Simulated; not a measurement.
# NiI2: magnetism under pressure and tension, part 2 of 2

Aim: scale the cell of NiI2 and follow its moments, with and without spin polarisation. The runs shown use LAPW. Companion runs by PAW are cited. Its runs: free moments (LAPW); volume scaled by 0.66 (LAPW); volume scaled by 0.66, no spin polarisation (LAPW); volume scaled by 0.74 (LAPW); volume scaled by 0.74, no spin polarisation (LAPW); volume scaled by 0.8 (LAPW).

DFT PBE; a database cell (COD).

### 7 Volume scaled by 0.8, LAPW

The COD entry's cell or inner coordinates are ideal or old and differ from later refinements, so a difference from it is no clean test against experiment.

input.yaml

```yaml
crystal:
  lattice:
    - [1.806506374, 1.0429869413, 6.075530344]
    - [-1.806506374, 1.0429869413, 6.075530344]
    - [0.0, -2.0859738827, 6.075530344]
  atoms:
    - { symbol: Ni, position: [0.0, 0.0, 0.0], spin: 1.5 }
    - { symbol: I, position: [0.25, 0.25, 0.25] }
    - { symbol: I, position: [0.75, 0.75, 0.75] }
magnetization:
  spin_polarized: true
kpoints:
  mp_grid: { grid: [10, 10, 10] }
scf:
  occupations: { method: fermi_dirac, width: 0.1 }
  lower_state_search: "off"
hamiltonian:
  xc: pbe
  pseudopotentials: { kind: all_electron, lapw: { basis_error: 0.001 } }
output:
  forces: true
  stress: true
  eigenvalues: false
  populations: true
```

The run is started by

```
$ dft run input.yaml --threads 2 --pin off --max-ram 6144MiB --backend cpu --events-out ev --progress --plain --runs-dir out
```

Log:

```text
settings of this run that can trade accuracy for cost: output.eigenvalues: false. Do not mix this run's numbers with those of runs without the same settings; the input reference describes each key
Ni: projections on atomic orbitals take those of the free atom 1s2 2s2 2p6 3s2 3p6 3d8 4s2, of charge +0.00 (hamiltonian.pseudopotentials.projection_atoms)
I: projections on atomic orbitals take those of the free atom 1s2 2s2 2p6 3s2 3p6 3d10 4s2 4p6 4d10 5s2 5p5, of charge +0.00 (hamiltonian.pseudopotentials.projection_atoms)
LAPW: plane waves up to 8.775 Å⁻¹, error target 1.0e-3 eV per atom; small_component_spin mean_spin; Ni in spheres of 1.274 Å, 18 of its electrons in bands, Dirac shells []; I in spheres of 1.306 Å, 25 of its electrons in bands, Dirac shells []
Engine: dft
Pseudopotentials: kind: all_electron
Pseudopotential: Ni, LAPW, valence charge 18, Koelling and Harmon's equation, gaussian nucleus
Pseudopotential: I, LAPW, valence charge 25, Koelling and Harmon's equation, gaussian nucleus
Functional definition: PBE
  parameter kappa = 0.804
  parameter beta = 0.06672455060314922
  exchange = pbe_x(kappa = kappa, mu = beta*pi^2/3)
  correlation = pbe_c(beta = beta)
Crystal: 3 atoms, lattice volume = 68.684 Å³
Basis set: ecut = 293.3639198364174 eV, 779 PW (Γ), FFT grids on a1−a3, a2−a3, a3, exchange–correlation at level 2
Bands: 42, of which v1, the nominal top of the filled ones, is band 34 counted from 1 (33 counted from 0)
Symmetry: 12 space group operations
Space group: R-3m (ITA 166), of the structure as read, at distance tolerance 4.1e-5 Å
Magnetic group: BNS 166.97 (UNI 1327), of the structure as read, at distance tolerance 4.1e-5 Å
k-points: 116 of 1000
Non-local potential: Ni, projectors of the file, none
Non-local potential: I, projectors of the file, none
Initial density: superposition of atomic densities (chi_scale 0.1, normalization cell, long waves kept (reshape's long-wave potential 0.12 eV rms))
Starting moments: Σ|m| = 1.5 μB on 1 of 3 sites
Initial wavefunctions: plane waves of lowest kinetic energy (no species holds an atomic orbital)
Functional: x = pbe(κ = 0.804, μ = 0.2195149727645171), c = pbe(β = 0.06672455060314922)
iter 1 solved again at ethr=9.43e-3 eV; its pass at ethr=1.00e-1 eV (dr2=6.41e0 eV) is discarded
SCF iter   1: F=—  HF=-428668.159326 eV  |F-HF|=—  |Δ(HF+E_count)|=         —  Δρ=5.07e-2 (↑1.13e-2 ↓5.07e-2)  dr2=6.41e0  dr2_m=3.85e-1  M=0.341 μB ∫|m|=0.374 μB  β_m=0.30  ethr=9.43e-3  ⟨swp⟩=2.0  Hψ=62879  notcnv=0
preconditioner: auto → Kerker (q_TF=auto, 2.724 Å⁻¹)  [metal: Δε(μ)=0.000 eV  Ē_g=11.800 eV  σ=0.100 eV  W_gap=0.00  n_scr=28 (ndim 8)  ℏωp=22.0 eV  f_vac=0.037  D(μ)=2.37/eV (n_scr^D=22)]
spin=Collinear: Kerker preconditioning applied to the charge; magnetization (m = ρ↑ − ρ↓) channel mixes plain (no charge-response kernel on spin).
SCF iter   2: F=—  HF=-428667.957662 eV  |F-HF|=—  |Δ(HF+E_count)|=   2.02e-1  Δρ=1.56e-2 (↑1.56e-2 ↓1.54e-2)  dr2=8.36e-1  dr2_m=5.57e-3  M=1.354 μB ∫|m|=1.384 μB  β_m=1.00  ethr=9.43e-3  ⟨swp⟩=2.4  Hψ=29780  notcnv=0  defer=1
SCF iter   3: F=—  HF=-428666.500319 eV  |F-HF|=—  |Δ(HF+E_count)|=    1.46e0  Δρ=1.64e-2 (↑5.13e-3 ↓1.64e-2)  dr2=9.00e-1  dr2_m=4.20e-2  M=1.072 μB ∫|m|=1.112 μB  β_m=0.30  ethr=1.23e-3  ⟨swp⟩=3.0  Hψ=30765  notcnv=0
iter 4 solved again at ethr=1.02e-4 eV; its pass at ethr=1.23e-3 eV (dr2=6.97e-2 eV) is discarded
SCF iter   4: F=—  HF=-428666.350245 eV  |F-HF|=—  |Δ(HF+E_count)|=         —  Δρ=3.97e-3 (↑3.92e-3 ↓3.97e-3)  dr2=6.97e-2  dr2_m=5.74e-3  M=1.238 μB ∫|m|=1.274 μB  β_m=0.30  ethr=1.02e-4  ⟨swp⟩=2.0  Hψ=49161  notcnv=0
the basis was enlarged: its passes take 1.4 MiB over the memory plan, 2 of 2 planned eigensolver slots
SCF iter   5: F=—  HF=-428666.355155 eV  |F-HF|=—  |Δ(HF+E_count)|=   4.91e-3  Δρ=5.31e-3 (↑2.45e-3 ↓5.31e-3)  dr2=1.09e-1  dr2_m=6.29e-3  M=1.179 μB ∫|m|=1.217 μB  β_m=0.30  ethr=1.02e-4  ⟨swp⟩=2.0  Hψ=28041  notcnv=0
SCF iter   6: F=—  HF=-428666.335713 eV  |F-HF|=—  |Δ(HF+E_count)|=   1.94e-2  Δρ=2.39e-3 (↑2.39e-3 ↓1.69e-3)  dr2=5.28e-3  dr2_m=1.83e-3  M=1.209 μB ∫|m|=1.247 μB  β_m=1.00  ethr=1.02e-4  ⟨swp⟩=2.0  Hψ=29086  notcnv=0
SCF iter   7: F=—  HF=-428666.339921 eV  |F-HF|=—  |Δ(HF+E_count)|=   4.21e-3  Δρ=1.54e-3 (↑7.28e-4 ↓1.54e-3)  dr2=5.44e-3  dr2_m=5.69e-4  M=1.163 μB ∫|m|=1.204 μB  β_m=0.30  ethr=7.76e-6  ⟨swp⟩=2.0  Hψ=28042  notcnv=0
SCF iter   8: F=—  HF=-428666.339541 eV  |F-HF|=—  |Δ(HF+E_count)|=   3.81e-4  Δρ=6.81e-4 (↑6.81e-4 ↓4.89e-4)  dr2=8.26e-4  dr2_m=1.18e-4  M=1.174 μB ∫|m|=1.214 μB  β_m=1.00  ethr=7.76e-6  ⟨swp⟩=2.0  Hψ=28043  notcnv=0
SCF iter   9: F=—  HF=-428666.340138 eV  |F-HF|=—  |Δ(HF+E_count)|=   5.98e-4  Δρ=6.59e-4 (↑3.43e-4 ↓6.59e-4)  dr2=7.80e-4  dr2_m=1.25e-4  M=1.146 μB ∫|m|=1.186 μB  β_m=0.30  ethr=1.22e-6  ⟨swp⟩=2.0  Hψ=28045  notcnv=0
SCF iter  10: F=—  HF=-428666.340238 eV  |F-HF|=—  |Δ(HF+E_count)|=   1.00e-4  Δρ=3.58e-4 (↑3.58e-4 ↓1.91e-4)  dr2=3.73e-4  dr2_m=1.33e-5  M=1.154 μB ∫|m|=1.193 μB  β_m=1.00  ethr=1.15e-6  ⟨swp⟩=2.2  Hψ=28102  notcnv=0
SCF iter  11: F=—  HF=-428666.340252 eV  |F-HF|=—  |Δ(HF+E_count)|=   1.38e-5  Δρ=2.65e-4 (↑2.36e-4 ↓2.65e-4)  dr2=1.81e-5  dr2_m=3.64e-5  M=1.138 μB ∫|m|=1.177 μB  β_m=0.30  ethr=5.48e-7  ⟨swp⟩=2.0  Hψ=28050  notcnv=0
SCF iter  12: F=—  HF=-428666.340291 eV  |F-HF|=—  |Δ(HF+E_count)|=   3.86e-5  Δρ=2.32e-4 (↑2.13e-4 ↓2.32e-4)  dr2=1.15e-5  dr2_m=2.92e-5  M=1.134 μB ∫|m|=1.174 μB  β_m=0.30  ethr=2.66e-8  ⟨swp⟩=2.0  Hψ=28046  notcnv=0
Mixer restart at iter 12: flushing history
spin-set hold released at iteration 12 (site moments contracting): the magnetisation degrees of freedom join the quasi-Newton model from the next iteration; the mixer history was flushed
SCF iter  13: F=—  HF=-428666.340323 eV  |F-HF|=—  |Δ(HF+E_count)|=   3.21e-5  Δρ=1.95e-4 (↑1.95e-4 ↓1.93e-4)  dr2=6.55e-6  dr2_m=2.24e-5  M=1.131 μB ∫|m|=1.170 μB  β_m=0.34  ethr=1.69e-8  ⟨swp⟩=2.0  Hψ=28046  notcnv=0
SCF iter  14: F=—  HF=-428666.340586 eV  |F-HF|=—  |Δ(HF+E_count)|=   2.63e-4  Δρ=4.97e-4 (↑1.68e-4 ↓4.97e-4)  dr2=4.06e-4  dr2_m=4.93e-5  M=1.111 μB ∫|m|=1.150 μB  β_m=0.05  ethr=9.63e-9  ⟨swp⟩=3.0  Hψ=30763  notcnv=0  recentre
SCF iter  15: F=—  HF=-428666.340377 eV  |F-HF|=—  |Δ(HF+E_count)|=   2.09e-4  Δρ=1.69e-4 (↑1.69e-4 ↓1.15e-4)  dr2=7.94e-6  dr2_m=1.20e-5  M=1.127 μB ∫|m|=1.166 μB  β_m=0.14  ethr=9.63e-9  ⟨swp⟩=3.0  Hψ=30554  notcnv=0
SCF iter  16: F=—  HF=-428666.340465 eV  |F-HF|=—  |Δ(HF+E_count)|=   8.82e-5  Δρ=9.73e-5 (↑9.69e-5 ↓9.73e-5)  dr2=5.24e-6  dr2_m=4.95e-6  M=1.111 μB ∫|m|=1.149 μB  β_m=0.68  ethr=9.63e-9  ⟨swp⟩=3.0  Hψ=30874  notcnv=0
SCF iter  17: F=—  HF=-428666.340514 eV  |F-HF|=—  |Δ(HF+E_count)|=   4.88e-5  Δρ=3.41e-5 (↑2.55e-5 ↓3.41e-5)  dr2=3.26e-6  dr2_m=1.54e-7  M=1.086 μB ∫|m|=1.123 μB  β_m=0.84  ethr=7.70e-9  ⟨swp⟩=3.0  Hψ=30987  notcnv=0
SCF iter  18: F=—  HF=-428666.340516 eV  |F-HF|=—  |Δ(HF+E_count)|=   1.86e-6  Δρ=1.12e-5 (↑1.12e-5 ↓1.08e-5)  dr2=3.15e-7  dr2_m=8.08e-9  M=1.082 μB ∫|m|=1.119 μB  β_m=0.92  ethr=4.79e-9  ⟨swp⟩=2.9  Hψ=28416  notcnv=0
SCF iter  19: F=—  HF=-428666.340516 eV  |F-HF|=—  |Δ(HF+E_count)|=   3.42e-7  Δρ=6.63e-6 (↑4.54e-6 ↓6.63e-6)  dr2=2.12e-7  dr2_m=9.32e-10  M=1.082 μB ∫|m|=1.118 μB  β_m=0.82  ethr=4.64e-10  ⟨swp⟩=3.0  Hψ=30075  notcnv=0
SCF iter  20: F=-428666.340516 eV  HF=-428666.340516 eV  |F-HF|=6.92e-8  |Δ(HF+E_count)|=   1.07e-8  Δρ=2.41e-6 (↑1.94e-6 ↓2.41e-6)  dr2=2.81e-8  dr2_m=1.00e-10  M=1.082 μB ∫|m|=1.119 μB  ethr=3.12e-10  ⟨swp⟩=2.0  Hψ=28059  notcnv=0
SCF 1 converged in 20 iterations: F = -428666.340516 eV  dr2 = 2.81e-8
SCF converged after 20 iterations
Magnetization: 1.0821 μB (34.5410 up, 33.4590 down)
Absolute magnetization: 1.1186 μB (∫|ρ↑−ρ↓|)
Spin contamination: 0.0124 ħ² per cell (⟨S²⟩ above its minimum at these occupations)
Per-site moments (μB) at R_I (Å): [(0.7130199792908858, 1.274237986109478), (0.1254508918851549, 1.3061284899439358), (0.1254508918851549, 1.3061284899439358)]
Free energy (F): -428666.340516 eV
Harris-Foulkes:  -428666.340516 eV  (|F-HF|=6.92e-8)
Internal energy: -428666.254231 eV  (E = F + TS)
E sigma→0 (E₀):  -428666.297374 eV
Entropy (-TS):   -0.086285 eV (-28.762 meV/atom)
Fermi energy:    14.397869 eV
--- Per-component energies (eV) ---
  E_band       = -2824.910103
  E_kinetic    = 451947.240984
  E_xc         = -11615.669699
  E_electrostatic = -868997.825517  (all electrons and nuclei)
  E_smearing   = -0.086285  (= −TS)
  E_closure    = 0.000000  (closes the sum)
  E_atoms      = -428656.512948  (free atoms, spherical and without spin; not in F)
  Σ components = -428666.340516   (vs F -428666.340516, Δ=0.00e0)
  Basis errors (estimates in eV, not in F): energy 4.6e-4 per atom: plane waves 4.1e-4 (2.2e-4 summed), levels above the bands 1.1e-38, relativity 1.8e-8, radial functions 4.5e-5, core shells 1.5e-8; eigenvalues (radial functions only) 1.5e-6; not estimated: angular momenta, meshes, grids; target (lapw.basis_error) 1.0e-3; muffin-tin radii Ni 1.274 Å, I 1.306 Å
--- Forces (eV/Å), atoms counted from 1 ---
  atom   1  Ni    -0.00000000     0.00000000     0.00000000
  atom   2  I     -0.00000000     0.00000000    -0.36835760
  atom   3  I      0.00000000    -0.00000000     0.36835760
  max |Σ_I F_I| component: 2.89e-19 eV/Å
--- Stress (GPa, compression-positive) ---
       13.681956       0.000000       0.000000
        0.000000      13.681956       0.000000
        0.000000       0.000000       9.085239
  P = ⅓ Tr σ = 12.1497 GPa (121.497 kbar)
--- Löwdin populations: 3 sites ---
  site symbol       q [e]    m [muB]
     0     Ni     27.4770     0.6907
     1      I     53.0959     0.1965
     2      I     53.0959     0.1965
  spilling = 0.002472 (of n_electrons = 134.000000)
settings of this run that can trade accuracy for cost: output.eigenvalues: false. Do not mix this run's numbers with those of runs without the same settings; the input reference describes each key
```

It took 2.5 min on 2 threads of Arm Neoverse V1, shared host; peak memory 1.3 GiB.

Read from it: total moment 1.08 μB; site moments Ni1 0.71, I2 0.13, I3 0.13 μB; pressure 12.15 GPa.

### 8 The series in one table

The PAW rows are taken from companion runs at the same settings.

| method | volume × | start | largest site moment (μB) | total moment (μB) | pressure (GPa) | gain by magnetism (meV/atom) |
| --- | --- | --- | --- | --- | --- | --- |
| LAPW | 0.66 | no spin | – | – | 38.1 | – |
| LAPW | 0.66 | moments | 0.00 | 0.00 | 38.1 | 0.0 |
| LAPW | 0.74 | no spin | – | – | 19.4 | – |
| LAPW | 0.74 | moments | 0.00 | 0.00 | 19.4 | 0.0 |
| LAPW | 0.8 | moments | 0.71 | 1.08 | 12.1 | – |
| LAPW | 1 | moments | 1.25 | 1.89 | -0.3 | – |
| PAW | 0.66 | no spin | – | – | 38.1 | – |
| PAW | 0.66 | moments | 0.00 | 0.00 | 38.1 | 0.0 |
| PAW | 0.74 | no spin | – | – | 19.4 | – |
| PAW | 0.74 | moments | 0.00 | 0.00 | 19.4 | 0.0 |
| PAW | 0.8 | no spin | – | – | 10.8 | – |
| PAW | 0.8 | moments | 0.67 | 1.01 | 12.0 | 3.7 |
| PAW | 0.86 | no spin | – | – | 5.0 | – |
| PAW | 0.86 | moments | 1.00 | 1.52 | 7.1 | 22.2 |
| PAW | 0.92 | no spin | – | – | 1.1 | – |
| PAW | 0.92 | moments | 1.15 | 1.75 | 3.3 | 45.8 |
| PAW | 0.96 | no spin | – | – | -0.8 | – |
| PAW | 0.96 | moments | 1.20 | 1.83 | 1.3 | 61.3 |
| PAW | 1 | no spin | – | – | -2.3 | – |
| PAW | 1 | moments | 1.24 | 1.88 | -0.3 | 75.7 |
| PAW | 1.04 | no spin | – | – | -3.4 | – |
| PAW | 1.04 | moments | 1.27 | 1.91 | -1.7 | 88.6 |
| PAW | 1.04 | small moments | 1.27 | 1.91 | -1.7 | 88.6 |
| PAW | 1.1 | no spin | – | – | -4.6 | – |
| PAW | 1.1 | moments | 1.31 | 1.94 | -3.2 | 105.2 |
| PAW | 1.1 | small moments | 1.31 | 1.94 | -3.2 | 105.2 |
| PAW | 1.25 | no spin | – | – | -6.1 | – |
| PAW | 1.25 | moments | 1.35 | 1.96 | -5.3 | 133.6 |
| PAW | 1.25 | small moments | 1.35 | 1.96 | -5.3 | 133.6 |

### 9 Outcome

The summary covers parts 1 to 2.

```
                  quantity              value
total moment at 0.66 (PAW)            0.00 μB
   total moment at 1 (PAW)            1.88 μB
total moment at 1.25 (PAW)            1.96 μB
         moments appear by  0.8 of the volume
```

In words: By PAW the total moment runs from 0.00 μB at 0.66 of the volume to 1.96 μB at 1.25. By PAW a moment holds from 0.8 of the volume on; compression widens the bands and works against it. At the given cell magnetism adds +1.9 GPa to the pressure. The magnetic state is the one reached from the start moments in this cell; it needn't be the ground state. Spin-orbit coupling is left out, though the cell holds I; in elements this heavy it can shift bands and gaps by tenths of an eV. With one magnetic atom in the cell only ferromagnetic order fits; the real order can differ. The k mesh (10×10×10) wasn't tested for convergence.
